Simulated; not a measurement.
**MgCd: vacancy hop by nudged elastic band**

The command:

```bash
dft run input.yaml --threads 4 --pin off --max-ram 8192MiB --backend cpu --events-out ev --progress --plain --runs-dir out
```

input.yaml:

```yaml
crystal:
  lattice:
    - [10.120184, 0.0, 0.0]
    - [0.0, 6.525114, 0.0]
    - [0.0, 0.0, 5.334979]
  atoms:
    - { symbol: Cd, position: [0.12166792, -0.00101602, 0.17878052] }
    - { symbol: Mg, position: [0.12854261, 0.2485138, 0.68364154] }
    - { symbol: Mg, position: [0.3730559, 0.24873257, 0.31786252] }
    - { symbol: Cd, position: [0.12302732, 0.49463202, 0.17948892] }
    - { symbol: Cd, position: [0.37599346, 0.5036907, 0.82599036] }
    - { symbol: Mg, position: [0.12510414, 0.75211356, 0.68584479] }
    - { symbol: Mg, position: [0.37638969, 0.75073651, 0.31175577] }
    - { symbol: Cd, position: [0.62354393, 0.0045414, 0.17987705] }
    - { symbol: Cd, position: [0.8777372, -0.00638683, 0.82988931] }
    - { symbol: Mg, position: [0.62619957, 0.25186996, 0.67581116] }
    - { symbol: Mg, position: [0.87199598, 0.25425767, 0.31411399] }
    - { symbol: Cd, position: [0.62676006, 0.49225806, 0.17681499] }
    - { symbol: Cd, position: [0.87708777, 0.50302609, 0.8236292] }
    - { symbol: Mg, position: [0.62722665, 0.75246377, 0.68181869] }
    - { symbol: Mg, position: [0.87424893, 0.74608758, 0.31424722] }
kpoints:
  mp_grid: { grid: [2, 2, 3] }
magnetization:
  spin_polarized: false
scf:
  occupations: { method: fermi_dirac, width: 0.1 }
hamiltonian:
  pseudopotentials: { kind: paw }
  xc: pbe
basis:
  ecutwfc: 420
neb:
  images: 3
  relax_end_points: true
  climbing: true
  f_tol: 0.1
  max_iterations: 40
  order_check: false
  final_atoms:
    - { symbol: Cd, position: [0.37610965, -0.00183206, -0.17572439] }
    - { symbol: Mg, position: [0.12854261, 0.2485138, 0.68364154] }
    - { symbol: Mg, position: [0.3730559, 0.24873257, 0.31786252] }
    - { symbol: Cd, position: [0.12302732, 0.49463202, 0.17948892] }
    - { symbol: Cd, position: [0.37599346, 0.5036907, 0.82599036] }
    - { symbol: Mg, position: [0.12510414, 0.75211356, 0.68584479] }
    - { symbol: Mg, position: [0.37638969, 0.75073651, 0.31175577] }
    - { symbol: Cd, position: [0.62354393, 0.0045414, 0.17987705] }
    - { symbol: Cd, position: [0.8777372, -0.00638683, 0.82988931] }
    - { symbol: Mg, position: [0.62619957, 0.25186996, 0.67581116] }
    - { symbol: Mg, position: [0.87199598, 0.25425767, 0.31411399] }
    - { symbol: Cd, position: [0.62676006, 0.49225806, 0.17681499] }
    - { symbol: Cd, position: [0.87708777, 0.50302609, 0.8236292] }
    - { symbol: Mg, position: [0.62722665, 0.75246377, 0.68181869] }
    - { symbol: Mg, position: [0.87424893, 0.74608758, 0.31424722] }
```

Origin of the cell: a database entry, scaled a little.

The cell is 2×2×1 cells of MgCd with one Cd taken out; atom 1 (Cd) hops into the empty site, 3.19 Å away before the end points are relaxed. All atoms were shaken by about 0.02 Å first.

Output (shortened):

```
Warning: neb: disabling space-group detection — the band's intermediate images generally break the endpoint symmetry, so no spatial operation reduces the k-mesh or symmetrises the density, ex […]
Pseudopotentials: kind: paw
Pseudopotential: Cd, paw, valence charge 20, recommended cutoff 420 eV (normal), Cd.paw
Pseudopotential: Mg, paw, valence charge 10, recommended cutoff 420 eV (normal), Mg.paw
Functional definition: PBE
  exchange = pbe_x(kappa = kappa, mu = beta*pi^2/3)
  correlation = pbe_c(beta = beta)
parallel-image band execution: 3 concurrent image workers
NEB image 0
Crystal: 15 atoms, lattice volume = 352.297 Å³
Basis set: ecut = 420 eV, 6825 PW (Γ), exchange–correlation on 144×90×72 points (8 copies of the dense FFT grid, shifted against one another)
Bands: 132, of which v1, the nominal top of the filled ones, is band 110 counted from 1 (109 counted from 0)
[… 6 lines left out …]
Initial density: superposition of atomic densities (neutral atoms: chi_scale 0, normalization atom), corrected by the library's trained network
Functional: x = pbe(κ = 0.804, μ = 0.219515), c = pbe(β = 0.066725)
SCF iter   1: F=—  HF=-73172.803189 eV  Δρ=1.96e-3  dr2=8.75e-2  defer=17
SCF iter   2: F=—  HF=-73172.786976 eV  Δρ=9.43e-4  dr2=5.47e-3  defer=28
SCF iter   3: F=—  HF=-73172.786648 eV  Δρ=5.01e-4  dr2=1.20e-3  defer=28
SCF iter   4: F=—  HF=-73172.786354 eV  Δρ=1.03e-4  dr2=7.23e-5  defer=28
SCF iter   5: F=—  HF=-73172.786464 eV  Δρ=5.07e-5  dr2=9.83e-6  defer=28
SCF iter   6: F=—  HF=-73172.786463 eV  Δρ=1.21e-5  dr2=7.56e-7  defer=28
SCF iter   7: F=-73172.786463 eV  HF=-73172.786463 eV  Δρ=3.52e-6  dr2=7.20e-8
NEB iter   1: max|band force component| = 7.007e-1 eV/Å  barrier→ = 0.9832 eV  barrier← = 0.9829 eV  Δτ_max = 0.1929 Å  (40 SCF iters)
NEB iter   2: max|band force component| = 1.365e-1 eV/Å  barrier→ = 0.5428 eV  barrier← = 0.5425 eV  CI = image 2  Δτ_max = 0.0851 Å  (25 SCF iters)
NEB iter   3: max|band force component| = 3.221e-2 eV/Å  barrier→ = 0.4953 eV  barrier← = 0.4950 eV  CI = image 2  Δτ_max = 0.0266 Å  (22 SCF iters)
NEB iter   4: max|band force component| = 4.020e-2 eV/Å  barrier→ = 0.4908 eV  barrier← = 0.4905 eV  CI = image 2  Δτ_max = 0.0000 Å  (7 SCF iters)
--- NEB band (5 images, 4 band iterations, 94 SCF iterations, 40 more in tests of the images' electronic states and relaxations of end points) ---
  forward barrier  = 0.490810 eV
  backward barrier = 0.490488 eV
  lagrangian_above_aufbau_ev (what the smearing adds, to first order; not taken off the barriers): saddle image -0.092584 eV, end points -0.100662 and -0.100606 eV
  climbing image's point = of an order that was not read
  energies are F+E_penalty+E_count in eV, relative to image 0
  image     s (Å)  Δ vs image 0  max|band force component| (eV/Å)
      0    0.0000      0.000000                                 —
      1    0.8486      0.241539                          4.020e-2
  *   2    1.7098      0.490810                          8.631e-3
      3    2.5670      0.243640                          3.879e-2
      4    3.4129      0.000321                                 —
```

The converged band:

| image | path over all atoms (Å) | ΔF (eV) | Cd x | y | z (Å) |
| --- | --- | --- | --- | --- | --- |
| 0 | 0.00 | 0.000 | 1.31 | 0.00 | 1.01 |
| 1 | 0.85 | 0.242 | 1.85 | 0.00 | 0.53 |
| 2 | 1.71 | 0.491 | 2.53 | 0.00 | 0.00 |
| 3 | 2.57 | 0.244 | 3.21 | 0.00 | -0.52 |
| 4 | 3.41 | 0.000 | 3.75 | 0.00 | -1.01 |

Relaxed start, forces in eV/Å:

```xyz
15
Lattice="10.120 0.000 0.000 0.000 6.525 0.000 0.000 0.000 5.335" Properties=species:S:1:pos:R:3:forces:R:3 pbc="T T T" image=0
Cd    1.314   -0.002    1.011    0.001    0.000    0.002
Mg    1.334    1.626    3.689    0.000   -0.001    0.000
Mg    3.797    1.624    1.604    0.000   -0.004    0.000
Cd    1.281    3.261    0.964   -0.001    0.000   -0.001
Cd    3.798    3.260    4.273    0.000    0.000    0.001
Mg    1.334    4.896    3.689    0.000    0.001    0.000
Mg    3.797    4.897    1.603    0.000    0.004    0.001
Cd    6.281   -0.002    1.011   -0.001    0.000    0.002
Cd    8.858   -0.002    4.353    0.000    0.000   -0.001
Mg    6.262    1.626    3.689    0.000   -0.001    0.001
Mg    8.858    1.640    1.707    0.000   -0.001   -0.001
Cd    6.314    3.261    0.964    0.001    0.000   -0.001
Cd    8.858    3.261    4.349    0.000    0.000    0.000
Mg    6.261    4.896    3.689    0.000    0.001    0.000
Mg    8.857    4.882    1.707    0.000    0.001   -0.001
```

Highest image (2), forces in eV/Å:

```xyz
15
Lattice="10.120 0.000 0.000 0.000 6.525 0.000 0.000 0.000 5.335" Properties=species:S:1:pos:R:3:forces:R:3 pbc="T T T" image=2
Cd    2.534   -0.002    0.001    0.000    0.000    0.000
Mg    1.193    1.691    3.459    0.001    0.004    0.001
Mg    3.875    1.691    1.878   -0.001    0.004   -0.002
Cd    1.315    3.260    0.865    0.005    0.000   -0.003
Cd    3.753    3.260    4.472   -0.005    0.000    0.003
Mg    1.193    4.830    3.459    0.001   -0.004    0.001
Mg    3.875    4.830    1.877   -0.001   -0.004   -0.001
Cd    6.311   -0.002    1.103   -0.007    0.000    0.009
Cd    8.877   -0.002    4.234    0.007    0.000   -0.009
Mg    6.319    1.638    3.767    0.003   -0.006    0.004
Mg    8.869    1.638    1.569   -0.003   -0.006   -0.004
Cd    6.349    3.260    1.017   -0.005    0.000    0.001
Cd    8.839    3.260    4.320    0.005    0.000   -0.001
Mg    6.319    4.883    3.767    0.003    0.006    0.004
Mg    8.869    4.883    1.569   -0.003    0.006   -0.004
```

Relaxed end, forces in eV/Å:

```xyz
15
Lattice="10.120 0.000 0.000 0.000 6.525 0.000 0.000 0.000 5.335" Properties=species:S:1:pos:R:3:forces:R:3 pbc="T T T" image=4
Cd    3.750   -0.002   -1.008    0.007    0.001   -0.007
Mg    1.271    1.628    3.729    0.000   -0.013   -0.001
Mg    3.736    1.629    1.648    0.000   -0.012    0.004
Cd    1.270    3.260    1.060    0.000    0.001   -0.002
Cd    3.787    3.260    4.376    0.001   -0.001   -0.006
Mg    1.271    4.893    3.728    0.000    0.013   -0.001
Mg    3.737    4.891    1.648   -0.002    0.012    0.005
Cd    6.330   -0.002    0.986    0.001   -0.001   -0.004
Cd    8.912   -0.003    4.329   -0.008    0.001   -0.008
Mg    6.331    1.643    3.629    0.000   -0.014    0.004
Mg    8.923    1.630    1.649    0.002   -0.013    0.005
Cd    6.330    3.260    0.983    0.000    0.001    0.009
Cd    8.875    3.261    4.376   -0.002   -0.001   -0.005
Mg    6.331    4.878    3.630    0.000    0.013    0.003
Mg    8.923    4.891    1.649    0.002    0.012    0.005
```

Barrier of this path: 0.49 eV forwards, 0.49 eV backwards, after 4 band iterations.

Caveats: the k mesh is coarse if the cell is a metal; a small cell with a neutral vacancy and no spin, whose shape can make like sites unlike; the cell is held at a rescaled volume, and strain moves barriers; the hop was drawn among near neighbours and need not be the easiest path; few images and a loose tolerance, and neither the top nor the ends were tested for their order.

It ran for 49 s on 4 threads of AMD EPYC 9R45 96-Core Processor (Zen 5), with other jobs on the host, peak memory 2.1 GiB, from the program's own first density.
